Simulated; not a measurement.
Runs of the program on Mo2N. It takes space group R-3m (No. 166, trigonal). Conventional cell: a = 2.882 Å, b = 2.882 Å, c = 15.006 Å, α = 90.00°, β = 90.00°, γ = 120.00°. Mo (site symmetry 3m) has 3 N at 2.15 Å as nearest neighbours. N (site symmetry -3m) is surrounded by 6 Mo at 2.15 Å. The cell comes from a database or a generator and needn't be the stable form of this composition.

| level | U | gap on the mesh (eV) | pressure (GPa) | largest force (eV/Å) |
| --- | --- | --- | --- | --- |
| PBEsol+U | Mo d U = 6 eV | none | (c) | 0.26 |
| PBEsol+U | Mo d U = 8 eV | none | -0.9 | 0.46 |
| PBEsol+U | Mo d U = 2 eV | none | (b) | 0.23 |
| PBEsol | - | none | (a) | 0.28 |
| PBEsol+U | Mo d U = 4 eV | none | -6.2 | 0.23 |

Alike in all rows: task density of states; potentials or basis all-electron LAPW, scalar-relativistic; no spin polarisation; cell as given; k mesh 11 × 11 × 11; cutoff (eV) 311; smearing fermi-dirac 0.05 eV; basis error allowed 0.002 eV/atom.

**Question.** Fill in the values left out.

**Answer.** (a) -7.0; (b) -6.9; (c) -4.7.

Caveats: U is the effective U less J, on atomic orbitals that reach past the spheres (some runs); U without spin polarisation on a metal has little footing (some runs).

A k mesh can miss the band edges, and the runs leave out spin-orbit coupling on Mo.

A gap of «none» marks a metal or a gap under the smearing width.

Run times: 5 timed runs behind this (inputs of 3 atoms) needed 40 to 59 s of wall time each (median 48 s), on 2 threads of Arm Neoverse V1. Launch command: `dft run input.yaml --threads 2 --pin off --max-ram 8192MiB --backend cpu --events-out ev --progress --plain --runs-dir out`. The hosts were shared, so the times are rough. The program was a development build.
